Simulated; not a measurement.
# MgO: the band gap up the ladder of functionals

The gap of the published phase of MgO (Fm-3m) is computed at one geometry with PBE, r2SCAN, HSE06, PBE0, LDA, G0W0, DDH-PBE0, LC-ωPBE, r2SCAN0.

The COD entry's cell or inner coordinates are ideal or old and differ from later refinements, so a difference from it is no clean test against experiment.

Code: an electronic-structure code. PAW datasets, plane waves. Computed at 0 K without zero-point motion; spin polarisation is off.

## 1. The cell

The cell was relaxed beforehand with r2SCAN.

Space group Fm-3m (No. 225), cubic; a = 4.204 Å in the conventional setting, 9.29 Å³ an atom. Around Mg lie 6 O at 2.10 Å; around O lie 6 Mg at 2.10 Å.

Structure file:

```xyz
2
Lattice="0.0000 2.1022 2.1022 2.1022 0.0000 2.1022 2.1022 2.1022 0.0000" Properties=species:S:1:pos:R:3 pbc="T T T"
Mg    0.0000    0.0000    0.0000
O     2.1022    2.1022    2.1022
```

## 2. PBE band path

The input, input.yaml:

```yaml
crystal:
  lattice:
    - [0.0, 2.1021680189, 2.1021680189]
    - [2.1021680189, 0.0, 2.1021680189]
    - [2.1021680189, 2.1021680189, 0.0]
  atoms:
    - { symbol: Mg, position: [0.0, 0.0, 0.0] }
    - { symbol: O, position: [0.5, 0.5, 0.5] }
kpoints:
  mp_grid: { grid: [10, 10, 10] }
  band_path:
    path:
      - [[0.0, 0.0, 0.0], [0.5, 4.029675995789e-34, 0.5], [0.625, 0.25, 0.625]]
      - [[0.375, 0.375, 0.75], [0.0, 0.0, 0.0], [0.5, 0.5, 0.5], [0.5, 0.25, 0.75], [0.5, 4.029675995789e-34, 0.5]]
    npoints: 10
hamiltonian:
  xc: pbe
scf:
  occupations: { method: fermi_dirac, width: 0.02 }
  n_extra_bands: 4
output:
  forces: true
  stress: true
  eigenvalues: true
  write_density: true
  write_potential: true
  elf: true
  volumetric_format: npy
```

Launch:

```console
$ dft run input.yaml --threads 1 --pin off --max-ram 2304MiB --backend cpu --events-out ev --progress --plain --runs-dir out
```

After this run come: r2SCAN; HSE06; PBE0; LDA; One-shot GW from PBE; One-shot GW from PBE; DDH-PBE0 at the same geometry; LC-ωPBE at the same geometry; Single point with r2SCAN0.

Before running it: what results should come out? Wanted: for each run, gap; kind; from PBE.

**Answer**, as computed:

```
                     level  gap (eV)                  kind  from PBE (eV)
                       PBE      4.80             direct, Γ              0
                    r2SCAN      5.68             direct, Γ          +0.88
                     HSE06      6.54             direct, Γ          +1.74
                      PBE0      7.28             direct, Γ          +2.48
                       LDA      4.71             direct, Γ          -0.09
 G0W0@PBE (55 empty bands)      7.13   PBE path plus shift          +2.33
G0W0@PBE (137 empty bands)      7.35   PBE path plus shift          +2.55
                  DDH-PBE0      7.92             direct, Γ          +3.12
                   LC-ωPBE     12.21  direct, Γ, mesh only          +7.41
                   r2SCAN0      7.88             direct, Γ          +3.08
```

Meshes: PBE 10×10×10, r2SCAN 10×10×10, HSE06 8×8×8, PBE0 8×8×8, LDA 10×10×10, DDH-PBE0 8×8×8, LC-ωPBE 8×8×8, r2SCAN0 8×8×8. Gaps marked «mesh only» don't see the path that PBE's does.

In words: The gap runs from 4.71 eV (LDA) to 12.21 eV (LC-ωPBE). PBE reaches 65 % of the G0W0@PBE value, and r2SCAN 77 %. PBE0 lies 0.74 eV above HSE06, which differs from it by screening the long-range exchange. No extrapolation in bands, cutoff or mesh was made for G0W0. A measured gap is 7.83 eV (quoted in “Electronic structure of alkaline earth and post-transition metal oxides”, 2009, arxiv:0908.1581). The misses are: PBE -3.03, r2SCAN -2.15, HSE06 -1.29, PBE0 -0.55, LDA -3.12, G0W0@PBE (55 empty bands) -0.70, G0W0@PBE (137 empty bands) -0.48, DDH-PBE0 +0.09, LC-ωPBE +4.38, r2SCAN0 +0.05 eV; r2SCAN0 comes nearest. The calculation is for fixed nuclei; the measurement holds lattice motion too.

**Sources of the measured values.**

“Electronic structure of alkaline earth and post-transition metal oxides”, 2009, arxiv:0908.1581 quotes, for a bulk crystal of MgO: band gap 7.83 eV.

Timing: 10 timed runs behind this (inputs of 2 atoms) took 0.62 to 32 s of wall time each (median 19 s), on one thread (processor not recorded). For example: LDA single point, 0.62 s; PBE band structure, 0.77 s; r2SCAN single point, 1.3 s; PBE0 single point, 21 s; HSE06 single point, 22 s; r2SCAN0 single point, 32 s. The times give a sense of scale, and aren't a controlled comparison. The program was a development build.
